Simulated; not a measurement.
**A vibration from a frozen displacement in NbRh**

These are results of an electronic-structure code, DFT r2SCAN, scalar-relativistic, plane waves, PAW, not measurements. Settings: plane waves to 500 eV, k-mesh 16×16×12 (Γ-centred), Gaussian smearing 0.15 eV. No spin polarisation. Energies are free energies at this smearing, counted from the undisturbed cell; pressure is positive in compression.

Zero of the scan (as given, not relaxed at this level; it stands at 4.0 GPa, and it needn't be the usual structure):

```xyz
2
Lattice="2.8420 0.0000 0.0000 0.0000 2.8420 0.0000 0.0000 0.0000 3.8090" Properties=species:S:1:pos:R:3 pbc="T T T"
Nb    0.0000    0.0000    0.0000
Rh    1.4210    1.4210    1.9045
```

Every Rh atom is moved by x along the Cartesian unit vector (1.000, 0.000, 0.000); the cell and all other atoms stay fixed. The cell's volume is 30.77 Å³; the moved atoms weigh 102.906 u together and the others 92.906 u. Some rows repeat others by symmetry and weren't run.

```
  x (Å)  ΔE (meV/cell) total force on the moved atoms along the move (eV/Å) pressure (GPa)
-0.1000          22.63                                                0.4540          4.4951
-0.0875          17.32                                                0.3967          4.3740
-0.0750          12.72                                                0.3396          4.2692
-0.0500           5.65                                                0.2260          4.1081
-0.0250           1.41                                                0.1129          4.0118
 0.0000           0.00                                                0.0000          3.9798
 0.0250           1.41                                               -0.1129          4.0118
 0.0500           5.65                                               -0.2260          4.1081
 0.0750          12.72                                               -0.3396          4.2692
 0.0875          17.32                                               -0.3967          4.3740
 0.1000          22.63                                               -0.4540          4.4951
```

Q: What frequency belongs to this motion?

A: The force constant is k = −dF/dx = 4.516 eV/Å², from the parabola through x = -0.0250, 0 and 0.0250. In every cell the moved atoms swing against the rest, so the mass is μ = m₁m₂/(m₁ + m₂) = 48.825 u, and ν̃ = 521.5 cm⁻¹ × √(|k|/μ) = 159 cm⁻¹, at this cell's pressure of 4.0 GPa. To first order in x, and within 1 %, the force on every atom lies along the move and, within each of the two groups, in proportion to the atom's mass, so this is itself a mode at the zone centre of this cell.

Q: How far does the harmonic law reach?

A: At x = -0.100 Å, kx²/2 = 22.58 meV against the computed 22.63 meV (+0.2 %): the well is still close to harmonic there.

Q: The pressure changes with x². What does that say about the frequency under compression?

A: With E = k(V)x²/2, k ∝ V^(−2γ) and x scaling with the cell as V^(1/3), P − P0 = −∂E/∂V = (2γ − 2/3) ΔE/V. At x = 0.0500 Å, V(P − P0) = 30.77 × 0.12837 / 160.2 eV = 24.65 meV and ΔE = 5.65 meV, so γ = 1/3 + V(P − P0)/(2ΔE) = 2.52. This is the Grüneisen parameter of the motion under uniform scaling of the cell: shrinking the cell evenly by 1 % in volume raises the frequency by about 2.52 %.

In a metal these slopes depend on the k mesh and the smearing.

Run times: 7 of the runs behind this (r2SCAN single point; inputs of 2 atoms) took 33 s to 1.7 min of wall time each (median 93 s), on one thread of Arm Neoverse V1. Launch command: `dft run input.yaml --threads 1 --pin off --max-ram 2560MiB --backend cpu --events-out ev --progress --plain --runs-dir out`. The hosts were shared, so the times are rough. The program was a development build.
